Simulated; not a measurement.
SrTl:

```
Tl Sr
1.0
     4.03200    0.00000    0.00000
     0.00000    4.03200    0.00000
     0.00000    0.00000    4.03200
Tl Sr
1 1
Direct
  0.50000 0.50000 0.50000
  0.00000 0.00000 0.00000
```

Base run:

```yaml
Program: an electronic-structure code
Functional: LDA
Potentials_or_basis: built-in PAW
Cutoff: 420 eV
Density_cutoff: 1680 eV
k_mesh: 7 × 7 × 7
Occupations: fermi-dirac, width 0.05 eV
Spin: no spin polarisation
```

Its results: band gap on the k mesh none (metal or under the smearing width); pressure -2.1 GPa.

**Question.** After a change of settings the same cell gave: band gap on the k mesh none (metal or under the smearing width); pressure 3.1 GPa. Which change was it?
A. functional from LDA to BLYP
B. functional from LDA to r2SCAN; cutoff from 420 eV to 500 eV; density cutoff from 1680 eV to 2000 eV
C. functional from LDA to PBEsol; k mesh from 7 × 7 × 7 to 4 × 4 × 4
D. functional from LDA to r2SCAN; cutoff from 420 eV to 500 eV; density cutoff from 1680 eV to 2000 eV; k mesh from 7 × 7 × 7 to 4 × 4 × 4

**Answer.** A.

BLYP binds less tightly than LDA, so the same cell stands under more pressure.

Caveats: the PAW data sets come from PBE, with cores solved anew for the run's functional, which leaves a small shift of forces and pressure; the potentials were made for another functional, which shifts forces and pressure (some runs).

Not every run made on this cell is shown here.

Cost: 11 timed runs behind this (inputs of 2 atoms) took 1.1 to 19 s of wall time each (median 3.5 s), on 2 threads of various Arm Neoverse and Intel Xeon processors. Of these: BLYP band structure, 2.9 s; PBEsol band structure, 3.1 s; LDA band structure, 3.5 s; r2SCAN band structure, 5.9 s; PBEsol band structure with spin-orbit coupling, 19 s. This isn't a like-for-like benchmark. The hosts were shared, so the times are rough. The program was a development build.
